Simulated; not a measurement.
Runs of the program on HfTe2. Symmetry: P-3m1, No. 164, trigonal system. Conventional cell: a = 3.992 Å, b = 3.992 Å, c = 7.032 Å, α = 90.00°, β = 90.00°, γ = 120.00°. Hf (site symmetry -3m) is surrounded by 6 Te at 2.89 Å. Te (site symmetry 3m) is surrounded by 3 Hf at 2.89 Å. The cell is a database's computed one.

| task | level | spin | cell | k mesh | cutoff (eV) | atoms under strain | points for each segment of the path | gap on the mesh (eV) | pressure (GPa) | relaxed volume (Å³/atom) | largest force (eV/Å) |
| --- | --- | --- | --- | --- | --- | --- | --- | --- | --- | --- | --- |
| relaxation of cell and atoms | BLYP | off | relaxed | 8 × 8 × 4 | 420 | - | - | 0.12 | 0.0 | (a) | - |
| elastic constants | LDA | off | as given | 6 × 6 × 3 | 420 | relaxed | - | none | -3.0 | - | - |
| relaxation of cell and atoms | BLYP+D3(BJ) | off | relaxed | 8 × 8 × 4 | 420 | - | - | none | 0.0 | 28.91 | - |
| band structure | r2SCAN | off | as given | 8 × 8 × 4 | 500 | - | 14 | none | (b) | - | 0.05 |
| band structure | r2SCAN | SOC, no magnetisation | as given | 6 × 6 × 3 | 500 | - | 14 | none | 0.2 | - | 0.05 |
| relaxation of cell and atoms | BLYP+D4 | off | relaxed | 8 × 8 × 4 | 420 | - | - | none | 0.0 | 30.66 | - |

Alike in all rows: potentials or basis built-in PAW; smearing fermi-dirac 0.05 eV.

Question: Estimate the missing entries.

Answer: (a) 49.19; (b) 0.3.

Caveats: the PAW data sets come from PBE, with cores solved anew for the run's functional, which leaves a small shift of forces and pressure; the plane-wave basis is chosen anew once the cell has moved, so the energies of steps on either side of that aren't comparable (some runs); spin-orbit coupling is left out, which moves the levels of the heavy elements (some runs); the volume moved by over 15 % (some runs); this functional lacks dispersion, which binds the layers, so the pressure and a relaxed spacing across them are unreliable, and here the layers came unbound (some runs); the elastic tensor has a negative eigenvalue, so either the cell is unstable as it stands or the mesh is too thin (some runs).

A k mesh can miss the band edges, and rows without SOC leave out spin-orbit coupling on Hf, Te.

A gap of «none» marks a metal or a gap under the smearing width.

Runs at the PBE level aren't shown here.

Wall time of the runs with 3 atoms in the input: r2SCAN band structure, 18 s; BLYP+D3(BJ) cell relaxation, 28 s; BLYP+D4 cell relaxation, 34 s; LDA elastic-constant run, 91 s; BLYP cell relaxation, 2.2 min; r2SCAN band structure with spin-orbit coupling, 2.5 min. They ran on 2 threads of Intel Xeon at 2.7 GHz. Launch command: `dft run input.yaml --threads 2 --pin off --max-ram 5632MiB --backend cpu --events-out ev --progress --plain --runs-dir out`. The times give a sense of scale, and aren't a controlled comparison. The hosts were shared, so the times are rough. The program was a development build.
